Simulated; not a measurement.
Input file:

```yaml
crystal:
  lattice:
    - [4.6034508391, 0.0, 0.0]
    - [0.0, 4.6034508391, 0.0]
    - [0.0, 0.0, 8.2909867851]
  atoms:
    - { symbol: Ba, position: [0.5, 0.0, 0.1663015954] }
    - { symbol: Ba, position: [0.0, 0.5, 0.8336984046] }
    - { symbol: I, position: [0.5, 0.0, 0.6550304577] }
    - { symbol: I, position: [0.0, 0.5, 0.3449695423] }
    - { symbol: F, position: [0.0, 0.0, 0.0] }
    - { symbol: F, position: [0.5, 0.5, 0.0] }
basis:
  ecutwfc: 420
kpoints:
  mp_grid: { grid: [6, 6, 4] }
hamiltonian:
  xc: pbe
scf:
  occupations: { method: gaussian, width: 0.02 }
output:
  forces: true
  stress: true
  eigenvalues: true
relax:
  adjacent_minimum: "off"
  f_tol: 0.01
  max_steps: 30
  cell: { stress_tol: 0.1, fix: [volume] }
```

Command:
```bash
dft run input.yaml --threads 1 --pin off --max-ram 2560MiB --backend cpu --events-out ev --progress --plain --runs-dir out
```

These are results of an electronic-structure code, DFT PBE, scalar-relativistic, plane waves, PAW, not measurements.

Abridged output:

```
Pseudopotentials: kind: paw
Pseudopotential: Ba, paw, valence charge 10, recommended cutoff 420 eV (normal)
Pseudopotential: I, paw, valence charge 17, recommended cutoff 420 eV (normal)
Pseudopotential: F, paw, valence charge 7, recommended cutoff 420 eV (normal)
Functional definition: PBE
Crystal: 6 atoms, lattice volume = 175.701 Å³
Basis set: ecut = 420 eV, 3411 PW (Γ), exchange–correlation on 64×64×120 points (8 copies of the dense FFT grid, shifted against one another)
Bands: 41, of which v1, the nominal top of the filled ones, is band 34 counted from 1 (33 counted from 0)
Symmetry: 16 space group operations
Space group: P4/nmm (ITA 129), of the structure as read, at distance tolerance 5.6e-5 Å
k-points: 30 of 144
Initial density: superposition of atomic densities (neutral atoms: chi_scale 0, normalization atom), corrected by the library's trained network
Initial wavefunctions: pseudopotential atomic-orbital guess
Functional: x = pbe(κ = 0.804, μ = 0.21951497), c = pbe(β = 0.06672455)
SCF iter   1: F=—  HF=-28553.449262 eV  |F-HF|=—  |Δ(HF+E_count)|=         —  Δρ=8.88e-4  dr2=1.20e-3  ethr=1.77e-3  ⟨swp⟩=11.0  Hψ=6704  notcnv=0
SCF iter   2: F=—  HF=-28553.451873 eV  |F-HF|=—  |Δ(HF+E_count)|=   2.61e-3  Δρ=8.71e-4  dr2=1.20e-3  ethr=1.77e-6  ⟨swp⟩=3.3  Hψ=3592  notcnv=0  defer=56
SCF iter   3: F=—  HF=-28553.452014 eV  |F-HF|=—  |Δ(HF+E_count)|=   1.40e-4  Δρ=4.13e-4  dr2=3.39e-4  ethr=1.77e-6  ⟨swp⟩=2.0  Hψ=1354  notcnv=0  defer=56
SCF iter   4: F=—  HF=-28553.452440 eV  |F-HF|=—  |Δ(HF+E_count)|=   4.26e-4  Δρ=1.99e-4  dr2=5.03e-5  ethr=4.99e-7  ⟨swp⟩=2.0  Hψ=1955  notcnv=0  defer=56
SCF iter   5: F=—  HF=-28553.452458 eV  |F-HF|=—  |Δ(HF+E_count)|=   1.85e-5  Δρ=6.83e-5  dr2=6.80e-6  ethr=7.40e-8  ⟨swp⟩=2.0  Hψ=1834  notcnv=0  defer=56
SCF iter   6: F=—  HF=-28553.452460 eV  |F-HF|=—  |Δ(HF+E_count)|=   1.81e-6  Δρ=1.95e-5  dr2=8.13e-7  ethr=1.00e-8  ⟨swp⟩=2.1  Hψ=1620  notcnv=0  defer=56
SCF iter   7: F=-28553.452460 eV  HF=-28553.452460 eV  |F-HF|=6.38e-8  |Δ(HF+E_count)|=   5.64e-8  Δρ=5.97e-6  dr2=9.12e-8  ethr=1.47e-10  ⟨swp⟩=10.5  Hψ=7614  notcnv=0
SCF 1 converged in 7 iterations: F = -28553.452460 eV  dr2 = 9.12e-8
relax step   1: F+E_penalty+E_count = -28553.45246011 eV  Δ(F+E_penalty+E_count) = +0.000e0 eV  max|allowed force component| = 9.568e-2 eV/Å  Δτ_max = 0.0000 Å  P = +1.124 GPa  Ω = 175.701 Å³  fix = [volume]  reactions: volume +1.124 GPa (7 SCF iters, dr2 threshold 1.00e-7 eV, accepted)
Basis set: ecut = 420 eV, 3427 PW (Γ), exchange–correlation on 64×64×120 points (8 copies of the dense FFT grid, shifted against one another)
Initial density: handed on by an earlier stage of this run
Initial wavefunctions: those handed on with the density
SCF iter   1: F=—  HF=-28553.462505 eV  |F-HF|=—  |Δ(HF+E_count)|=         —  Δρ=2.07e-3  dr2=2.38e-2  ethr=3.05e-5  ⟨swp⟩=2.9  Hψ=6277  notcnv=0
SCF iter   2: F=—  HF=-28553.457263 eV  |F-HF|=—  |Δ(HF+E_count)|=   5.24e-3  Δρ=9.44e-4  dr2=4.10e-3  ethr=3.05e-5  ⟨swp⟩=4.1  Hψ=2227  notcnv=0
SCF iter   3: F=—  HF=-28553.456303 eV  |F-HF|=—  |Δ(HF+E_count)|=   9.60e-4  Δρ=4.92e-4  dr2=3.35e-4  ethr=6.02e-6  ⟨swp⟩=3.2  Hψ=2234  notcnv=0
SCF iter   4: F=—  HF=-28553.456232 eV  |F-HF|=—  |Δ(HF+E_count)|=   7.10e-5  Δρ=1.77e-4  dr2=4.56e-5  ethr=4.92e-7  ⟨swp⟩=2.0  Hψ=1875  notcnv=0
SCF iter   5: F=—  HF=-28553.456229 eV  |F-HF|=—  |Δ(HF+E_count)|=   3.00e-6  Δρ=3.59e-5  dr2=3.49e-6  ethr=6.70e-8  ⟨swp⟩=2.0  Hψ=1842  notcnv=0
SCF iter   6: F=-28553.456231 eV  HF=-28553.456230 eV  |F-HF|=3.28e-7  |Δ(HF+E_count)|=   1.19e-6  Δρ=1.20e-5  dr2=2.28e-7  ethr=8.42e-10  ⟨swp⟩=8.4  Hψ=6904  notcnv=0
SCF 2 converged in 6 iterations: F = -28553.456231 eV  dr2 = 2.28e-7
relax step   2: F+E_penalty+E_count = -28553.45623062 eV  Δ(F+E_penalty+E_count) = -3.771e-3 eV  max|allowed force component| = 8.336e-2 eV/Å  Δτ_max = 0.0376 Å  P = +0.807 GPa  Ω = 175.701 Å³  fix = [volume]  reactions: volume +0.807 GPa (6 SCF iters, dr2 threshold 5.72e-7 eV, accepted)
SCF iter   1: F=—  HF=-28553.458969 eV  |F-HF|=—  |Δ(HF+E_count)|=         —  Δρ=5.88e-4  dr2=8.00e-4  ethr=9.98e-7  ⟨swp⟩=3.1  Hψ=7468  notcnv=0
SCF iter   2: F=—  HF=-28553.458805 eV  |F-HF|=—  |Δ(HF+E_count)|=   1.64e-4  Δρ=3.05e-4  dr2=1.88e-4  ethr=9.98e-7  ⟨swp⟩=2.9  Hψ=2074  notcnv=0
SCF iter   3: F=—  HF=-28553.458771 eV  |F-HF|=—  |Δ(HF+E_count)|=   3.48e-5  Δρ=1.27e-4  dr2=2.28e-5  ethr=2.77e-7  ⟨swp⟩=2.2  Hψ=1853  notcnv=0
SCF iter   4: F=—  HF=-28553.458769 eV  |F-HF|=—  |Δ(HF+E_count)|=   1.83e-6  Δρ=6.06e-5  dr2=4.57e-6  ethr=3.35e-8  ⟨swp⟩=2.0  Hψ=2085  notcnv=0
SCF iter   5: F=-28553.458769 eV  HF=-28553.458769 eV  |F-HF|=1.68e-7  |Δ(HF+E_count)|=   1.94e-7  Δρ=1.10e-5  dr2=2.39e-7  ethr=6.39e-10  ⟨swp⟩=6.4  Hψ=7182  notcnv=0
SCF 3 converged in 5 iterations: F = -28553.458769 eV  dr2 = 2.39e-7
relax step   3: F+E_penalty+E_count = -28553.45876867 eV  Δ(F+E_penalty+E_count) = -2.538e-3 eV  max|allowed force component| = 1.184e-2 eV/Å  Δτ_max = 0.0216 Å  P = +0.747 GPa  Ω = 175.701 Å³  energy of the carried Pulay correction = +5.040e-17 eV  fix = [volume]  reactions: volume +0.747 GPa (5 SCF iters, dr2 threshold 4.34e-7 eV, accepted)
SCF iter   1: F=—  HF=-28553.459228 eV  |F-HF|=—  |Δ(HF+E_count)|=         —  Δρ=1.45e-4  dr2=6.15e-5  ethr=7.44e-8  ⟨swp⟩=3.8  Hψ=7446  notcnv=0
SCF iter   2: F=—  HF=-28553.459218 eV  |F-HF|=—  |Δ(HF+E_count)|=   1.02e-5  Δρ=8.28e-5  dr2=2.13e-5  ethr=7.44e-8  ⟨swp⟩=1.4  Hψ=1480  notcnv=0
SCF iter   3: F=—  HF=-28553.459212 eV  |F-HF|=—  |Δ(HF+E_count)|=   5.68e-6  Δρ=3.61e-5  dr2=1.63e-6  ethr=3.14e-8  ⟨swp⟩=2.1  Hψ=1826  notcnv=0
SCF iter   4: F=—  HF=-28553.459212 eV  |F-HF|=—  |Δ(HF+E_count)|=   9.10e-8  Δρ=1.72e-5  dr2=3.84e-7  ethr=2.39e-9  ⟨swp⟩=2.0  Hψ=1981  notcnv=0
SCF iter   5: F=-28553.459212 eV  HF=-28553.459212 eV  |F-HF|=1.19e-8  |Δ(HF+E_count)|=   4.21e-8  Δρ=4.36e-6  dr2=3.79e-8  ethr=6.05e-11  ⟨swp⟩=5.8  Hψ=6527  notcnv=0
SCF 4 converged in 5 iterations: F = -28553.459212 eV  dr2 = 3.79e-8
relax step   4: F+E_penalty+E_count = -28553.45921228 eV  Δ(F+E_penalty+E_count) = -4.436e-4 eV  max|allowed force component| = 1.053e-2 eV/Å  Δτ_max = 0.0009 Å  P = +0.731 GPa  Ω = 175.701 Å³  energy of the carried Pulay correction = -2.520e-17 eV  fix = [volume]  reactions: volume +0.731 GPa (5 SCF iters, dr2 threshold 4.12e-8 eV, accepted)
SCF iter   1: F=—  HF=-28553.459832 eV  |F-HF|=—  |Δ(HF+E_count)|=         —  Δρ=3.39e-4  dr2=2.80e-4  ethr=3.16e-7  ⟨swp⟩=3.1  Hψ=7671  notcnv=0
SCF iter   2: F=—  HF=-28553.459785 eV  |F-HF|=—  |Δ(HF+E_count)|=   4.69e-5  Δρ=1.95e-4  dr2=1.01e-4  ethr=3.16e-7  ⟨swp⟩=1.4  Hψ=1565  notcnv=0
SCF iter   3: F=—  HF=-28553.459769 eV  |F-HF|=—  |Δ(HF+E_count)|=   1.60e-5  Δρ=5.81e-5  dr2=4.71e-6  ethr=1.49e-7  ⟨swp⟩=2.3  Hψ=1872  notcnv=0
SCF iter   4: F=—  HF=-28553.459784 eV  |F-HF|=—  |Δ(HF+E_count)|=   1.54e-5  Δρ=4.07e-5  dr2=2.00e-6  ethr=6.93e-9  ⟨swp⟩=2.0  Hψ=1921  notcnv=0
SCF iter   5: F=—  HF=-28553.459784 eV  |F-HF|=—  |Δ(HF+E_count)|=   5.33e-8  Δρ=6.93e-6  dr2=1.17e-7  ethr=2.94e-9  ⟨swp⟩=2.0  Hψ=1804  notcnv=0
SCF iter   6: F=—  HF=-28553.459784 eV  |F-HF|=—  |Δ(HF+E_count)|=   8.36e-8  Δρ=1.98e-6  dr2=1.01e-8  ethr=1.72e-10  ⟨swp⟩=2.0  Hψ=2220  notcnv=0
SCF iter   7: F=-28553.459784 eV  HF=-28553.459784 eV  |F-HF|=2.51e-10  |Δ(HF+E_count)|=   1.44e-8  Δρ=6.63e-7  dr2=8.46e-10  ethr=1.02e-11  ⟨swp⟩=7.0  Hψ=6008  notcnv=0
SCF 5 converged in 7 iterations: F = -28553.459784 eV  dr2 = 8.46e-10
relax step   5: F+E_penalty+E_count = -28553.45978413 eV  Δ(F+E_penalty+E_count) = -5.718e-4 eV  max|allowed force component| = 1.333e-3 eV/Å  Δτ_max = 0.0035 Å  P = +0.688 GPa  Ω = 175.701 Å³  energy of the carried Pulay correction = +5.040e-17 eV  fix = [volume]  reactions: volume +0.688 GPa (7 SCF iters, dr2 threshold 6.93e-9 eV, accepted)
Initial wavefunctions: pseudopotential atomic-orbital guess (no wavefunctions were taken with the density)
SCF iter   1: F=—  HF=-28553.458432 eV  |F-HF|=—  |Δ(HF+E_count)|=         —  Δρ=2.16e-4  dr2=2.44e-6  ethr=2.00e-6  ⟨swp⟩=3.1  Hψ=9885  notcnv=0
SCF iter   2: F=—  HF=-28553.459697 eV  |F-HF|=—  |Δ(HF+E_count)|=   1.27e-3  Δρ=1.09e-4  dr2=6.57e-7  ethr=3.59e-9  ⟨swp⟩=2.4  Hψ=2504  notcnv=0
SCF iter   3: F=—  HF=-28553.460157 eV  |F-HF|=—  |Δ(HF+E_count)|=   4.59e-4  Δρ=1.93e-5  dr2=2.49e-7  ethr=9.67e-10  ⟨swp⟩=2.0  Hψ=1891  notcnv=0
SCF iter   4: F=—  HF=-28553.460162 eV  |F-HF|=—  |Δ(HF+E_count)|=   5.15e-6  Δρ=1.44e-6  dr2=2.38e-9  ethr=3.66e-10  ⟨swp⟩=2.0  Hψ=1760  notcnv=0
SCF iter   5: F=—  HF=-28553.460162 eV  |F-HF|=—  |Δ(HF+E_count)|=   2.55e-8  Δρ=5.30e-7  dr2=4.20e-10  ethr=1.00e-12  ⟨swp⟩=7.8  Hψ=6578  notcnv=0
SCF iter   6: F=-28553.460162 eV  HF=-28553.460162 eV  |F-HF|=3.27e-11  |Δ(HF+E_count)|=   1.54e-9  Δρ=1.15e-7  dr2=3.16e-11  ethr=1.00e-12  ⟨swp⟩=5.0  Hψ=4284  notcnv=0
SCF 6 converged in 6 iterations: F = -28553.460162 eV  dr2 = 3.16e-11
SCF converged after 6 iterations
Free energy (F): -28553.460162 eV
Harris-Foulkes:  -28553.460162 eV  (|F-HF|=3.27e-11)
Internal energy: -28553.460162 eV  (E = F + TS)
E sigma→0 (E₀):  -28553.460162 eV
Fermi energy:    8.086105 eV
--- Per-component energies (eV) ---
  E_band       = -864.790741
  E_kinetic    = 1129.217050
  E_local      = -5697.828878  (includes V_loc(G=0)·N_el)
  E_nonlocal   = 79.733179
  E_hartree    = 2699.902195
  E_xc         = -754.948367
  E_vxc        = -736.915045  (∫ρ·V_xc dr)
  E_paw        = -20486.129391  (= ΣΔE_a)
  E_vpaw       = -1038.805725  (= ΣTr[D̂ρ^β])
  E_aug_tail   = 0.004007  (compensation charges beyond the density's cutoff)
  E_ewald      = -5523.409956
  E_smearing   =  0.000000  (= −TS)
--- Forces (eV/Å), atoms counted from 1 ---
  atom   1  Ba     0.00000000     0.00000000     0.00024395
  atom   2  Ba     0.00000000     0.00000000    -0.00024395
  atom   3  I      0.00000000     0.00000000     0.00126920
  atom   4  I      0.00000000     0.00000000    -0.00126920
  atom   5  F      0.00000000     0.00000000     0.00000000
  atom   6  F      0.00000000     0.00000000     0.00000000
--- Stress (GPa, compression-positive) ---
        0.714364       0.000000       0.000000
        0.000000       0.714364       0.000000
        0.000000       0.000000       0.644615
  P = ⅓ Tr σ = 0.6911 GPa (6.911 kbar)
--- Band table (eV; the first three rows and the last of 30) ---
  k-point 0: bands = ["-36.9704", "-36.9699", "-36.9673", "-36.9671", "-36.9640", "-36.9640", "-36.9634", "-36.9634", "-36.9627", "-36.9625", "-19.9066", "-19.7715", "-15.6486", "-15.6478", "-5.3907", "-5.1519", "-5.1519", "-5.1216", "-4.9055", "-4.9055", "-4.4674", "-4.3211", "2.4269", "2.5201", "2.5554", "2.5554", "2.9685", "2.9685", "4.5588", "5.2401", "5.2401", "5.9199", "6.1074", "6.1074", "10.0648", "10.6129", "10.7618", "11.3205", "11.5120", "12.3899", "12.5393"]
  k-point 1: bands = ["-36.9704", "-36.9699", "-36.9673", "-36.9671", "-36.9640", "-36.9640", "-36.9634", "-36.9634", "-36.9627", "-36.9625", "-19.9064", "-19.7717", "-15.6486", "-15.6478", "-5.4378", "-5.1506", "-5.1506", "-5.0775", "-4.9070", "-4.9070", "-4.4430", "-4.3327", "2.3892", "2.5198", "2.5574", "2.5574", "2.9623", "2.9623", "4.6450", "5.2638", "5.2638", "5.7063", "6.0885", "6.0885", "10.1973", "11.0216", "11.0754", "11.2332", "11.5434", "12.3239", "12.6194"]
  k-point 2: bands = ["-36.9704", "-36.9699", "-36.9673", "-36.9671", "-36.9640", "-36.9640", "-36.9634", "-36.9634", "-36.9627", "-36.9625", "-19.9062", "-19.7719", "-15.6486", "-15.6478", "-5.4745", "-5.1492", "-5.1492", "-5.0452", "-4.9085", "-4.9085", "-4.3968", "-4.3648", "2.3522", "2.5193", "2.5594", "2.5594", "2.9560", "2.9560", "4.7721", "5.2885", "5.2885", "5.4633", "6.0685", "6.0685", "10.4726", "10.7011", "11.5796", "11.7516", "11.9349", "12.2548", "12.4593"]
  k-point 29: bands = ["-36.9702", "-36.9702", "-36.9670", "-36.9670", "-36.9641", "-36.9641", "-36.9634", "-36.9634", "-36.9625", "-36.9625", "-19.7767", "-19.7767", "-15.7654", "-15.7654", "-5.1802", "-5.1802", "-5.0988", "-5.0988", "-4.8998", "-4.8998", "-4.5314", "-4.5314", "2.4100", "2.4100", "2.8789", "2.8789", "3.0342", "3.0342", "4.2618", "4.2618", "5.2419", "5.2419", "5.4811", "5.4811", "12.0725", "12.0725", "12.1720", "12.1720", "12.6273", "12.6273", "13.3056"]
--- Relaxed structure (5 steps of the walk, 5 accepted, 1 SCFs on fresh bases) ---
  F+E_penalty+E_count = -28553.46016171 eV   max|allowed force component| = 1.269e-3 eV/Å   (the final SCF, on the basis selected at the relaxed cell)
  cell:  # Å, volume = 175.7006 Å³
    - [4.63621317, 0.0, 0.0]
    - [0.0, 4.63621317, 0.0]
    - [0.0, 0.0, 8.17422238]
  atoms:
    - { symbol: Ba, position: [0.5, 0.0, 0.16977809] }
    - { symbol: Ba, position: [0.0, 0.5, 0.83022190] }
    - { symbol: I, position: [0.5, 0.0, 0.65062949] }
    - { symbol: I, position: [0.0, 0.5, 0.34937050] }
    - { symbol: F, position: [0.0, 0.0, 0.0] }
    - { symbol: F, position: [0.5, 0.5, 0.0] }
```

The relaxation met its thresholds.

The PBE fixed-volume relaxation behind this (6 atoms in its input) needed 99 s of wall time on one thread (processor not recorded). The program was a development build.
